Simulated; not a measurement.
## ZnSe: Ca on a Zn site

All numbers are calculated (PBEsol, no spin polarisation, no spin-orbit coupling; PAW set soft_2, 420 eV, k-mesh 2×2×2 shifted by half a step), not measured.

The relaxed host crystal (Kohn–Sham gap 1.24 eV):

```yaml
crystal:
  lattice:
    - [0.00000, 2.81662, 2.81662]
    - [2.81662, 0.00000, 2.81662]
    - [2.81662, 2.81662, 0.00000]
  atoms:
    - { symbol: Zn, position: [0.00000, 0.00000, 0.00000] }
    - { symbol: Se, position: [0.75000, 0.75000, 0.75000] }
```

Supercell of 32 atoms, rows of the matrix [[-1,3,-1],[3,-1,-1],[-1,-1,-1]] times the cell vectors; Ca on a Zn site at (0.000, 0.000, 0.000) in fractions of the cell above. Atoms are relaxed at the host's cell.

Distances from the Ca atom (Å), by shell of the perfect crystal:

| shell | perfect crystal | relaxed, charge 0 |
| --- | --- | --- |
| 4 Se | 2.44 | 2.72 |

| charge | gap of the cell on the mesh (eV) | carriers |
| --- | --- | --- |
| 0 | 3.12 | none in the bands |

On this mesh the host's own supercell has a gap of 3.15 eV.

Formation energy of the neutral defect: -1.46 eV, taking atoms from and to the elements' standard states (no corrections for gases), so it belongs to those chemical potentials alone.

A negative value doesn't mean that the atoms enter by themselves: with the elements as reservoirs, compounds of them would form first.

Relaxed cell at charge 0:

```
ZnSe Ca_Zn charge 0
1.0
     5.6332   -5.6332    5.6332
    -5.6332    5.6332    5.6332
    -5.6332   -5.6332   -5.6332
Ca Zn Se
1 15 16
Direct
  0.2500 0.7500 0.0000
  0.5040 0.7500 0.7461
  0.7500 0.7500 0.5000
  0.9961 0.0040 0.0000
  0.2500 0.0040 0.7461
  0.9961 0.7500 0.2540
  0.7500 0.2500 0.0000
  0.5039 0.0039 0.5079
  0.7579 0.0039 0.2539
  0.9960 0.2421 0.7460
  0.5040 0.4961 0.0000
  0.2500 0.2500 0.5000
  0.7421 0.4960 0.7460
  0.5039 0.2579 0.2539
  0.9960 0.4960 0.4921
  0.2500 0.4961 0.2540
  0.2500 0.0287 0.0000
  0.5011 0.0011 0.7540
  0.7470 0.9960 0.4970
  0.9989 0.2530 0.0000
  0.2500 0.2530 0.7489
  0.0040 0.0011 0.2511
  0.7530 0.4989 0.0000
  0.4960 0.2470 0.4970
  0.7470 0.2470 0.2460
  0.9713 0.4713 0.7213
  0.5287 0.7500 0.0000
  0.2500 0.4989 0.5030
  0.7530 0.7500 0.7489
  0.5011 0.5040 0.2511
  0.9989 0.7500 0.5030
  0.2500 0.7500 0.2787
```

Caveats: semilocal functionals make gaps too small, which shifts levels too; small supercell, so energies and levels can be off by tenths of an eV; the atoms kept the symmetry of the start, so a distorted state could lie lower.

Calcium replaces zinc as an isovalent ion, so the neutral cell has no carriers in the bands and the substitution by itself gives no reason to expect doping. The main response is structural: the Ca–Se distance grows from 2.44 to 2.72 Å, because Ca²⁺ is larger than Zn²⁺ and pushes its selenium neighbours outwards against the stiffness of the host.

The negative formation energy probably reflects the strongly electropositive character of calcium: exchanging it for zinc creates more ionic bonds to selenium, and this gain outweighs the elastic cost.

The gap of 3.12 eV, against 3.15 eV for the host on the same mesh, gives no sign of a deep, localised level, as expected when the empty Ca s and d states lie high and the upper valence band remains mainly Se p. Both values far exceed the host gap of 1.24 eV because the shifted mesh misses the band edges at Γ. The small difference between them therefore doesn't establish how calcium changes the fundamental gap.

Cost: 4 of the runs behind this (inputs of 2 to 32 atoms) took 1.4 to 52 s of wall time each, on 8 threads of Arm Neoverse V1. For example: PBEsol cell relaxation (2 atoms), 2.8 s; PBEsol single point (32 atoms), 15 s; PBEsol relaxation (32 atoms), 52 s. Launch command: `dft run input.yaml --threads 8 --pin off --max-ram 16384MiB --backend cpu --events-out ev --progress --plain --runs-dir out`. The times give a sense of scale, and aren't a controlled comparison. The machines were shared with other jobs. The program was a development build.
